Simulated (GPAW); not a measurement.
The system is YSb.

```
Sb Y
1.0
     0.00000    3.09500    3.09500
     3.09500    0.00000    3.09500
     3.09500    3.09500    0.00000
Sb Y
1 1
Direct
  0.00000 0.00000 0.00000
  0.50000 0.50000 0.50000
```

Base run:

| Property | Result |
| --- | --- |
| Program | GPAW 26.7.0 |
| Functional | RPBE |
| Potentials or basis | the program's PAW data sets (release 1.2.1) made for this functional |
| Cutoff | 600 eV |
| Basis | pw |
| k mesh | 8 × 8 × 8 |
| Occupations | fermi-dirac, width 0.05 eV |
| Spin | no spin polarisation |

Its results: pressure 1.9 GPa.

Problem. The run is repeated on the same cell with these changes: functional from RPBE to LDA. What comes out?

Solution. Pressure -4.1 GPa.

LDA binds more tightly than RPBE, so the same cell stands under less pressure.

Wall time of the runs with 2 atoms in the input: RPBE band structure, 65 s; LDA band structure, 66 s. They ran on one thread of Arm Neoverse V1. Each time covers all that its run computed. The hosts were shared with other jobs.
